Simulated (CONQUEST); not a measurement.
# ScRu3C (Pm-3m) in CONQUEST: density of states with LDA

Aim: the density of states of ScRu3C with LDA.

Everything below comes from runs of CONQUEST 1.3. Logs are shortened: lines on timing, memory, paths and dates and some standing lists are left out, and cuts for length are marked.

### Step 1. The cell of the first run

Symmetry: Pm-3m, No. 221, cubic system. The conventional cell has a = 4.255 Å, b = 4.255 Å, c = 4.255 Å, α = 90.00°, β = 90.00°, γ = 90.00°. Around Ru (site symmetry 4/mmm) lie 2 C at 2.13 Å. Sc (site symmetry m-3m) is surrounded by 12 Ru at 3.01 Å. Around C (site symmetry m-3m) lie 6 Ru at 2.13 Å.

The cell comes from a database or a generator and needn't be the stable form of this composition.

### Step 2. Density of states, LDA (volume scaled by 1.15)

Conquest_input

```
IO.Title ScRu3C
IO.Coordinates coords.dat
IO.FractionalAtomicCoords T
IO.Iprint 2
IO.Iprint_init 1
General.NumberOfSpecies 3
General.PseudopotentialType hamann
AtomMove.TypeOfRun static
AtomMove.FullStress T
Grid.GridCutoff 150
DM.SolutionMethod diagon
Diag.MPMesh T
Diag.GammaCentred T
Diag.MPMeshX 6
Diag.MPMeshY 6
Diag.MPMeshZ 6
Diag.kT 0.00183747
minE.SCTolerance 1e-6
Diag.SmearingType 1
Diag.MPOrder 1
SC.MaxIters 100
IO.AtomChargeOutput T
SC.WaveDependentMetric T
IO.writeDOS T
IO.write_proj_DOS T
IO.DumpChargeDensity T
IO.DumpESPot T
%block ChemicalSpeciesLabel
1 101.070 Ru
2 44.960 Sc
3 12.010 C
%endblock
```

coords.dat

```
    8.0407629624     0.0000000000     0.0000000000
    0.0000000000     8.0407629624     0.0000000000
    0.0000000000     0.0000000000     8.0407629624
5
  0.0000000000   0.5000000000   0.5000000000 1 T T T
  0.5000000000   0.0000000000   0.5000000000 1 T T T
  0.5000000000   0.5000000000   0.0000000000 1 T T T
  0.0000000000   0.0000000000   0.0000000000 2 T T T
  0.5000000000   0.5000000000   0.5000000000 3 T T T
```

Conquest_input (lines added for PostProcessCQ)

```
Process.Job pdos
Process.min_DOS_E -0.6978
Process.max_DOS_E 0.1022
Process.sigma_DOS 0.005
Process.n_DOS 301
Process.pDOS_l_resolved T
```

Potentials or basis: PseudoDojo NC LDA, DZ, grid cutoff 150 Ha.

Run with:

```
Conquest
PostProcessCQ   # after the lines are added to Conquest_input
```

Log:

```text
Simulation cell dimensions:     8.0408 a0 x     8.0408 a0 x     8.0408 a0

      Atomic coordinates (a0)
         Atom         X         Y         Z  Species
            1    0.0000    4.0204    4.0204        1
            2    4.0204    0.0000    4.0204        1
            3    4.0204    4.0204    0.0000        1
            4    0.0000    0.0000    0.0000        2
            5    4.0204    4.0204    4.0204        3

         Monkhorst-Pack mesh:   6 x   6 x   6 gamma-centred
        This calculation includes non-local pseudopotentials,
         with a maximum core radius of      8.02338350

    Job title: ScRu3C
    Job to be run: static calculation

    Ground state search:
      Support functions represented with PAO basis
      1:1 PAO to SF mapping
      Non-spin-polarised electrons
      Solving for the K matrix using diagonalisation
      Using order  1 Methfessel-Paxton smearing

    Integration grid size:     48 x   48 x   48

    Integration grid spacing:  0.168 a0 x 0.168 a0 x 0.168 a0

    Number of species:  3
    --------------------------------------------------------
    |   #  mass (au)  Charge (e)  SF Rad (a0)  NSF  Label  |
    --------------------------------------------------------
    |   1    101.070      16.000        8.041   16  Ru     |
    |   2     44.960      11.000        8.208   16  Sc     |
    |   3     12.010       4.000        6.533    8  C      |
    --------------------------------------------------------
          SCF tolerance:                 0.00000100
          SCF iterations:               100

    LibXC version:  6. 2. 2
    Using the LDA functional Slater exchange
    Using the LDA functional Perdew & Wang

           radial cut-off to be used is taken to be max PAO cut-off radius for this species:    7.833483

           greatest ang. mom. for making density from PAOs:  2

           radial cut-off to be used is taken to be max PAO cut-off radius for this species:    8.023384

           greatest ang. mom. for making density from PAOs:  2

           radial cut-off to be used is taken to be max PAO cut-off radius for this species:    6.247137

           greatest ang. mom. for making density from PAOs:  1
    Minimum blocs/proc is     1728. Maximum blocs/proc is     1728
    set_atom_dens: In set_atomic_density, electrons :      63.000000000000
 matrix_size & matrix_size_padH =           72          72

    Screened ion int: energy:    -279.825041060152 Ha

    new_SC_potl: Starting.  Tolerance:  0.10000E-05

    PulayMixSC: Starting Pulay mixing, A_up =  0.500 A_dn =  0.500
    PulayMixSC: Spin non-polarised calculation.
    PulayMixSC: with wave dependent metric, q1 =  0.100
          Harris-Foulkes Energy            :      -357.848700303471276 Ha
          GroundState Energy (kT --> 0)    :      -357.848732576834607 Ha
          Free Energy (E-TS)               :      -357.848748713516272 Ha
          DFT Total Energy                 :      -357.361027666145958 Ha
          Total number of electrons        :        63.000000000001307
    PulayMixSC: Pulay iteration     1 residual:              0.49158E-02
          Harris-Foulkes Energy            :      -357.874195223319475 Ha
          GroundState Energy (kT --> 0)    :      -357.874270771929332 Ha
          Free Energy (E-TS)               :      -357.874308546234261 Ha
          DFT Total Energy                 :      -357.182553693203602 Ha
          Total number of electrons        :        63.000017493101559
    PulayMixSC: Pulay iteration     2 residual:              0.49746E-02
          Harris-Foulkes Energy            :      -357.718108590453824 Ha
          GroundState Energy (kT --> 0)    :      -357.718101328293244 Ha
          Free Energy (E-TS)               :      -357.718097697212954 Ha
          DFT Total Energy                 :      -357.690905238835285 Ha
          Total number of electrons        :        63.000022376150795
    PulayMixSC: Pulay iteration     3 residual:              0.11003E-02
          Harris-Foulkes Energy            :      -357.716567192593857 Ha
          GroundState Energy (kT --> 0)    :      -357.716598542368104 Ha
          Free Energy (E-TS)               :      -357.716614217255255 Ha
          DFT Total Energy                 :      -357.699140694110156 Ha
          Total number of electrons        :        63.000029494349988
    PulayMixSC: Pulay iteration     4 residual:              0.65389E-03
          Harris-Foulkes Energy            :      -357.713637452733906 Ha
          GroundState Energy (kT --> 0)    :      -357.713602986896831 Ha
          Free Energy (E-TS)               :      -357.713585753978293 Ha
          DFT Total Energy                 :      -357.711135530146180 Ha
          Total number of electrons        :        63.000033603181230
    PulayMixSC: Pulay iteration     5 residual:              0.26051E-03
          Harris-Foulkes Energy            :      -357.713218785612241 Ha
          GroundState Energy (kT --> 0)    :      -357.713182267075524 Ha
          Free Energy (E-TS)               :      -357.713164007807222 Ha
          DFT Total Energy                 :      -357.713160647190080 Ha
          Total number of electrons        :        63.000035085804207
    PulayMixSC: Pulay iteration     6 residual:              0.42223E-04
          Harris-Foulkes Energy            :      -357.713212643949134 Ha
          GroundState Energy (kT --> 0)    :      -357.713173231165513 Ha
          Free Energy (E-TS)               :      -357.713153524773702 Ha
          DFT Total Energy                 :      -357.713212288958744 Ha
          Total number of electrons        :        63.000035918847146
    PulayMixSC: Pulay iteration     7 residual:              0.79695E-05
          Harris-Foulkes Energy            :      -357.713211700925058 Ha
          GroundState Energy (kT --> 0)    :      -357.713172663234104 Ha
          Free Energy (E-TS)               :      -357.713153144388571 Ha
          DFT Total Energy                 :      -357.713211258171384 Ha
          Total number of electrons        :        63.000036691775087
    PulayMixSC: Pulay iteration     8 residual:              0.44663E-05
          Harris-Foulkes Energy            :      -357.713211737781478 Ha
          GroundState Energy (kT --> 0)    :      -357.713172580890728 Ha
          Free Energy (E-TS)               :      -357.713153002445381 Ha
          DFT Total Energy                 :      -357.713211680238260 Ha
          Total number of electrons        :        63.000036579586450
    PulayMixSC: Pulay iteration     9 residual:              0.17324E-05
          Harris-Foulkes Energy            :      -357.713211859278886 Ha
          GroundState Energy (kT --> 0)    :      -357.713172781956189 Ha
          Free Energy (E-TS)               :      -357.713153243294869 Ha
          DFT Total Energy                 :      -357.713211858021452 Ha
          Total number of electrons        :        63.000036222535513
    PulayMixSC: Pulay iteration    10 residual:              0.37585E-06
    PulayMixSC: Reached SCF tolerance of  0.37585E-06 after     10 iterations
      | Number of electrons      =        63.000036
      |* band energy as 2Tr[K.H] =       -72.511178634593335 Ha
      |  screened ion-ion energy =      -279.825041060151705 Ha
      |  Ha correction           =         3.251700463759372 Ha
      |  XC correction           =        -8.628694938346081 Ha
      | GS Energy with kT -> 0   =      -357.713172781956189 Ha
      | Free Energy as E-TS      =      -357.713153243294869 Ha
      |* Harris-Foulkes energy   =      -357.713211859278886 Ha
      |* DFT total energy        =      -357.713211858021452 Ha
      |  estimated accuracy      =        -0.000000001257433 Ha
    get_E_and_F: Change in energy during last step of electronic optimisation: -0.12150E-06

    BIBLIOGRAPHY: Please consider citing the following references in the conquest.bib file

    CONQUEST:         Bowler2002pt, Miyazaki2004, Nakata2020
    Basis:            Bowler2019
    DM:               Bowler:2006xr
    Pseudopotentials: Hamann2013, Bowler2019
    XC references from LibXC:
      P. A. M. Dirac.,  Math. Proc. Cambridge Philos. Soc. 26, 376 (1930)
```

It took 1.7 min on 1 thread of Intel Xeon Platinum 8488C (Sapphire Rapids), shared host; peak memory 0.96 GiB.

Results:

```yaml
Free_energy: -9733.8708 eV
Band_gap_on_the_k_mesh: none (metal or under the smearing width)
Mulliken_charges: Ru +0.13; Sc +0.78; C -1.17 e
```

States per cell in windows of 0.5 eV (zero at the Fermi level; states under -8 eV left out):
| from (eV) | total | Ru_d | Sc_d | C_p | Ru_s | Sc_s | C_s |
| --- | --- | --- | --- | --- | --- | --- | --- |
| -8.0 | 0.00 | 0.00 | 0.00 | 0.00 | 0.00 | 0.00 | 0.00 |
| -7.5 | 0.00 | 0.00 | 0.00 | 0.00 | 0.00 | 0.00 | 0.00 |
| -7.0 | 0.14 | 0.07 | 0.00 | 0.06 | 0.01 | 0.00 | 0.00 |
| -6.5 | 0.84 | 0.38 | 0.00 | 0.36 | 0.08 | 0.01 | 0.00 |
| -6.0 | 1.20 | 0.49 | 0.01 | 0.55 | 0.11 | 0.02 | 0.02 |
| -5.5 | 0.92 | 0.33 | 0.01 | 0.44 | 0.09 | 0.04 | 0.02 |
| -5.0 | 1.05 | 0.45 | 0.02 | 0.43 | 0.09 | 0.05 | 0.01 |
| -4.5 | 1.37 | 0.65 | 0.02 | 0.57 | 0.08 | 0.03 | 0.01 |
| -4.0 | 1.14 | 0.63 | 0.02 | 0.26 | 0.16 | 0.07 | 0.00 |
| -3.5 | 1.79 | 1.25 | 0.07 | 0.05 | 0.26 | 0.16 | 0.00 |
| -3.0 | 2.82 | 2.19 | 0.16 | 0.06 | 0.28 | 0.12 | 0.00 |
| -2.5 | 4.33 | 3.57 | 0.21 | 0.29 | 0.20 | 0.04 | 0.01 |
| -2.0 | 3.13 | 2.75 | 0.21 | 0.05 | 0.09 | 0.02 | 0.00 |
| -1.5 | 2.82 | 2.38 | 0.25 | 0.04 | 0.09 | 0.04 | 0.01 |
| -1.0 | 3.44 | 3.01 | 0.24 | 0.05 | 0.08 | 0.03 | 0.01 |
| -0.5 | 3.71 | 3.16 | 0.32 | 0.06 | 0.07 | 0.08 | 0.01 |
| 0.0 | 1.56 | 1.30 | 0.11 | 0.02 | 0.06 | 0.06 | 0.00 |
| 0.5 | 1.31 | 1.28 | 0.01 | 0.01 | 0.01 | 0.00 | 0.00 |
| 1.0 | 0.98 | 0.75 | 0.05 | 0.13 | 0.03 | 0.02 | 0.00 |
| 1.5 | 2.64 | 1.40 | 0.50 | 0.45 | 0.26 | 0.01 | 0.01 |
| 2.0 | 3.90 | 1.06 | 2.38 | 0.25 | 0.18 | 0.02 | 0.01 |
| 2.5 | 3.26 | 0.56 | 2.51 | 0.08 | 0.07 | 0.03 | 0.02 |
| 3.0 | 1.87 | 0.30 | 1.41 | 0.09 | 0.03 | 0.02 | 0.00 |
| 3.5 | 1.36 | 0.31 | 0.87 | 0.15 | 0.02 | 0.01 | 0.01 |
| 4.0 | 0.31 | 0.08 | 0.16 | 0.04 | 0.01 | 0.02 | 0.00 |
| 4.5 | 0.48 | 0.12 | 0.16 | 0.05 | 0.02 | 0.13 | 0.00 |
| 5.0 | 0.61 | 0.17 | 0.14 | 0.05 | 0.05 | 0.17 | 0.01 |
| 5.5 | 1.07 | 0.33 | 0.09 | 0.19 | 0.11 | 0.30 | 0.04 |
| 6.0 | 1.19 | 0.43 | 0.11 | 0.22 | 0.19 | 0.16 | 0.07 |
| 6.5 | 1.04 | 0.38 | 0.08 | 0.18 | 0.37 | 0.00 | 0.03 |
| 7.0 | 0.95 | 0.34 | 0.11 | 0.17 | 0.32 | 0.00 | 0.01 |
| 7.5 | 0.58 | 0.22 | 0.11 | 0.06 | 0.19 | 0.00 | 0.00 |

Caveat: the atomic basis is small; Mulliken charges move with the basis; the basis of atomic orbitals isn't converged, which shifts pressures, moduli and gaps.
